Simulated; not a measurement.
# Two self-consistent states of NiCl2

Aim: solve NiCl2 (a database structure at a slightly changed volume) from each of its saved states, at one geometry and mesh, and see which is lowest and how they differ.

Computed, not measured: unnamed code, DFT, r2SCAN, plane waves, PAW.

## 1. The system as given

It takes space group R-3m (No. 166, trigonal). The conventional cell has a = 3.441 Å, b = 3.441 Å, c = 17.188 Å, α = 90.00°, β = 90.00°, γ = 120.00°. Around Ni (site symmetry -3m) lie 6 Cl at 2.40 Å. Cl (site symmetry 3m) is surrounded by 3 Ni at 2.40 Å.

Its coordinates follow in the input file.

The states: A, Ni1 up, Ni2 up (collinear spin); B, Ni1 up, Ni2 down (collinear spin). Each run reads its own saved solution as saved_state.

## 2. Run from state A

Contents of input.yaml:

```yaml
crystal:
  lattice:
    - [0.0, 1.98641645, 11.45865115]
    - [3.44055879, 0.0, 0.0]
    - [0.0, -1.98640657, 5.72932557]
  atoms:
    - { symbol: Ni, position: [0.0, 0.0, 0.0] }
    - { symbol: Ni, position: [0.5, 0.5, 0.0] }
    - { symbol: Cl, position: [0.2551, 0.0, 0.2551] }
    - { symbol: Cl, position: [0.7551, 0.5, 0.2551] }
    - { symbol: Cl, position: [0.2449, 0.5, 0.7449] }
    - { symbol: Cl, position: [0.7449, 0.0, 0.7449] }
kpoints:
  mp_grid: { grid: [3, 5, 6], shift: [0, 0, 0] }
  band_path:
    path:
      - [0.0, 0.0, 0.0]
      - [1.0, 0.0, 0.5]
      - [1.0, 0.62659736, 0.5]
      - [0.31329874, 0.68670088, 0.18670116]
      - [0.50000068, 0.49999978, 1.6e-07]
      - [0.0, 0.0, 0.0]
      - [0.0, 0.68670088, 0.0]
      - [0.65664937, 0.65664912, 0.34335058]
      - [0.49999932, 0.49999978, 0.49999984]
      - [0.0, 0.0, 0.0]
    npoints: 6
magnetization:
  spin_polarized: true
scf:
  occupations: { method: fermi_dirac, width: 0.0109 }
  lower_state_search: "off"
  max_iter: 200
hamiltonian:
  pseudopotentials: { kind: paw }
  xc: r2scan
basis:
  ecutwfc: 500
  fft_grid_basis: typed
output:
  forces: true
  stress: true
  eigenvalues: true
  bader: true
  populations: true
  elf: true
  write_potential: true
  volumetric_format: npy
  dos:
    e_range: [-12, 8]
    de: 0.05
    projected: { site_lists: { Cl: [Cl], Ni: [Ni] } }
  write_density: true
checkpoint:
  read: saved_state
```

Launch:

```console
$ dft run input.yaml --threads 1 --pin off --max-ram 2560MiB --backend cpu --events-out ev --progress --plain --runs-dir out
```

## 4. State B: the run

Edit input.yaml of step 2 so:

```diff
@@ -6,4 +6,4 @@
   atoms:
-    - { symbol: Ni, position: [0.0, 0.0, 0.0] }
-    - { symbol: Ni, position: [0.5, 0.5, 0.0] }
+    - { symbol: Ni, position: [0.0, 0.0, 0.0], spin: 2.0 }
+    - { symbol: Ni, position: [0.5, 0.5, 0.0], spin: -2.0 }
     - { symbol: Cl, position: [0.2551, 0.0, 0.2551] }
@@ -14,15 +14,2 @@
   mp_grid: { grid: [3, 5, 6], shift: [0, 0, 0] }
-  band_path:
-    path:
-      - [0.0, 0.0, 0.0]
-      - [1.0, 0.0, 0.5]
-      - [1.0, 0.62659736, 0.5]
-      - [0.31329874, 0.68670088, 0.18670116]
-      - [0.50000068, 0.49999978, 1.6e-07]
-      - [0.0, 0.0, 0.0]
-      - [0.0, 0.68670088, 0.0]
-      - [0.65664937, 0.65664912, 0.34335058]
-      - [0.49999932, 0.49999978, 0.49999984]
-      - [0.0, 0.0, 0.0]
-    npoints: 6
 magnetization:
```

(Steps that only read results are left out.)

Q: Predict the outcome of this session. Wanted: for each run, free energy; largest site moment; size of the net moment; gap; pressure; largest force.

**Answer**, as computed:

| state | free energy (meV/atom) | largest site moment (μB) | size of the net moment (μB/cell) | gap (eV) | pressure (GPa) | largest force (eV/Å) | SCF cycles |
| --- | --- | --- | --- | --- | --- | --- | --- |
| A | 0.0 | 1.59 | 4.00 | 2.21 | 0.4 | 0.23 | 10 |
| B | 7.4 | 1.60 | 0.00 | 2.18 | 0.6 | 0.21 | 15 |

State A lies lowest, 7.4 meV per atom under state B. Every run converged, so convergence alone does not show that a state is the lowest.

Limits of this run: gaps of Fe, Co and Ni magnets can come out low on these datasets.

Timing: of two timed runs behind this (inputs of 6 atoms), the shorter took 8.2 min of wall time and the longer 10 min, on one thread (processor not recorded). The program was a development build.
